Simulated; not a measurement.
# LaAgSO: settings compared

input.yaml:

```yaml
crystal:
  lattice:
    - [4.042641, 0.0, 0.0]
    - [0.0, 4.042641, 0.0]
    - [0.0, 0.0, 9.008718]
  atoms:
    - { symbol: La, position: [0.25, 0.25, 0.13612] }
    - { symbol: La, position: [0.75, 0.75, 0.86388] }
    - { symbol: S, position: [0.25, 0.25, 0.69432] }
    - { symbol: S, position: [0.75, 0.75, 0.30568] }
    - { symbol: O, position: [0.75, 0.25, 0.0] }
    - { symbol: O, position: [0.25, 0.75, 0.0] }
    - { symbol: Ag, position: [0.75, 0.25, 0.5] }
    - { symbol: Ag, position: [0.25, 0.75, 0.5] }
  symmetry: { tolerance: 0.0003 }
kpoints:
  mp_grid: { grid: [5, 5, 2], shift: [0, 0, 0] }
magnetization:
  spin_polarized: false
scf:
  occupations: { method: fermi_dirac }
hamiltonian:
  pseudopotentials: { kind: paw }
  xc: pbe
total_charge: 1
basis:
  ecutwfc: 420
output:
  forces: true
  stress: true
  eigenvalues: true
```

Run with:

```bash
dft run input.yaml --threads 1 --pin off --max-ram 2560MiB --backend cpu --events-out ev --progress --plain --runs-dir out
```

Origin of the cell: a database entry, scaled a little.

The smearing width isn't typed, so it takes its default of 0.1 eV.

Output of this run (shortened):

```
Pseudopotentials: kind: paw
Pseudopotential: La, paw, valence charge 11, recommended cutoff 420 eV (normal), La.paw
Pseudopotential: S, paw, valence charge 6, recommended cutoff 420 eV (normal), S.paw
Pseudopotential: O, paw, valence charge 6, recommended cutoff 420 eV (normal), O.paw
Pseudopotential: Ag, paw, valence charge 19, recommended cutoff 420 eV (normal), Ag.paw
Functional definition: PBE
  exchange = pbe_x(kappa = kappa, mu = beta*pi^2/3)
  correlation = pbe_c(beta = beta)
Crystal: 8 atoms, lattice volume = 147.229 Å³
Basis set: ecut = 420 eV, 2887 PW (Γ), exchange–correlation on 60×60×128 points (8 copies of the dense FFT grid, shifted against one another)
Bands: 50, of which v1, the nominal top of the filled ones, is band 42 counted from 1 (41 counted from 0)
Symmetry: 16 space group operations
[… 10 lines left out …]
Initial density: superposition of atomic densities (neutral atoms scaled as one to the charged cell's electrons: chi_scale 0, normalization atom), corrected by the library's trained network
Functional: x = pbe(κ = 0.804, μ = 0.219515), c = pbe(β = 0.066725)
SCF iter   1: F=—  HF=-30643.844514 eV  Δρ=5.37e-2  dr2=7.09e0
SCF iter   2: F=—  HF=-30642.446950 eV  Δρ=1.53e-2  dr2=1.56e0  defer=26
SCF iter   3: F=—  HF=-30642.203661 eV  Δρ=6.29e-3  dr2=3.56e-1  defer=37
SCF iter   4: F=—  HF=-30642.145876 eV  Δρ=2.43e-3  dr2=5.97e-2  defer=37
SCF iter   5: F=—  HF=-30642.138738 eV  Δρ=1.43e-3  dr2=1.09e-2  defer=36
SCF iter   6: F=—  HF=-30642.137033 eV  Δρ=7.63e-4  dr2=3.26e-3  defer=36
SCF iter   7: F=—  HF=-30642.136662 eV  Δρ=2.76e-4  dr2=2.71e-4  defer=36
SCF iter   8: F=—  HF=-30642.136640 eV  Δρ=7.80e-5  dr2=2.85e-5  defer=36
SCF iter   9: F=—  HF=-30642.136475 eV  Δρ=2.48e-5  dr2=1.58e-6  defer=36
SCF iter  10: F=—  HF=-30642.136475 eV  Δρ=7.33e-6  dr2=1.08e-7  defer=36
SCF iter  11: F=-30642.136475 eV  HF=-30642.136475 eV  Δρ=2.34e-6  dr2=1.10e-8
SCF 1 converged in 11 iterations: F = -30642.136475 eV  dr2 = 1.10e-8
SCF converged after 11 iterations
Free energy (F): -30642.136475 eV
Harris-Foulkes:  -30642.136475 eV  (|F-HF|=8.84e-10)
Internal energy: -30641.981071 eV  (E = F + TS)
E sigma→0 (E₀):  -30642.058773 eV
Entropy (-TS):   -0.155404 eV (-19.426 meV/atom)
Fermi energy:    10.538999 eV
--- Per-component energies (eV) ---
  E_band       = -638.428301
  E_kinetic    = 1989.628053
  E_local      = -8646.636677  (includes V_loc(G=0)·N_el)
  E_nonlocal   = 504.587821
  E_hartree    = 3831.591186
  E_xc         = -982.219858
  E_vxc        = -1117.727448  (∫ρ·V_xc dr)
  E_paw        = -20153.526989  (= ΣΔE_a)
  E_vpaw       = -1031.460372  (= ΣTr[D̂ρ^β])
  E_aug_tail   = 0.005457  (compensation charges beyond the density's cutoff)
  E_ewald      = -7185.410063
  E_smearing   = -0.155404  (= −TS)
  E_deformation_potential = 19.134925  (in the stress; not in F)
  Σ components = -30642.136475   (vs F -30642.136475, Δ=0.00e0)
--- Forces (eV/Å), atoms counted from 1 ---
  atom   1  La     0.000000     0.000000    -0.276908
  atom   2  La     0.000000     0.000000     0.276908
  atom   3  S      0.000000     0.000000    -0.812710
  atom   4  S      0.000000     0.000000     0.812710
  atom   5  O      0.000000     0.000000     0.000000
  atom   6  O      0.000000     0.000000    -0.000000
  atom   7  Ag     0.000000     0.000000     0.000000
  atom   8  Ag     0.000000     0.000000    -0.000000
  max |Σ_I F_I| component: 2.78e-17 eV/Å
--- Stress (GPa, compression-positive) ---
        7.364192       0.000000       0.000000
        0.000000       7.364192       0.000000
        0.000000       0.000000       4.476306
  P = ⅓ Tr σ = 6.4016 GPa (64.016 kbar)
```

The same input was run again with these changes:

1. `accuracy` default → high; `kpoints.mp_grid.grid` [5, 5, 2] → [3, 3, 1]
2. `scf.n_extra_bands` default → 2
3. `kpoints.mp_grid.grid` [5, 5, 2] → [2, 2, 1]; `basis.ecutwfc` 420 → "200 eV"; `kpoints.mp_grid.shift` [0, 0, 0] → [0.5, 0.5, 0.5]
4. `kpoints.mp_grid.grid` [5, 5, 2] → [8, 8, 3]; `basis.ecutwfc` 420 → "200 eV"

| run | end | SCF iterations | P (GPa) | max force component (eV/Å) | moment (μB) | ΔE(σ→0) (meV/atom) |
| --- | --- | --- | --- | --- | --- | --- |
| base | converged | 11 | – | 0.813 | – | 0 |
| 1 | converged | 13 | – | 0.777 | – | -15.13 |
| 2 | converged | 11 | – | 0.813 | – | 0.00 |
| 3 | converged | 10 | – | 1.229 | – | 4479.84 |
| 4 | converged | 10 | – | 1.011 | – | 4508.91 |

Energies are compared only where functional, datasets, charge and starting cell are the same.

Not properties of the system: run 1 (too coarse or loose: `kpoints.mp_grid.grid` = [3, 3, 1]), run 3 (too coarse or loose: `kpoints.mp_grid.grid` = [2, 2, 1], `basis.ecutwfc` = "200 eV"), run 4 (too coarse or loose: `basis.ecutwfc` = "200 eV").

Caveats of the base run: charged cell with a uniform background, whose pressure depends on convention; no moments, though an odd count or open d shells may carry them; no spin-orbit coupling, though heavy elements are present; the k mesh is coarse if the cell is a metal.

Run 3: the cutoff lies below the datasets' advice.
Run 4: the cutoff lies below the datasets' advice.

The base run took 15 s of wall time on 1 CPU thread(s) of a shared host, from the program's own first density.
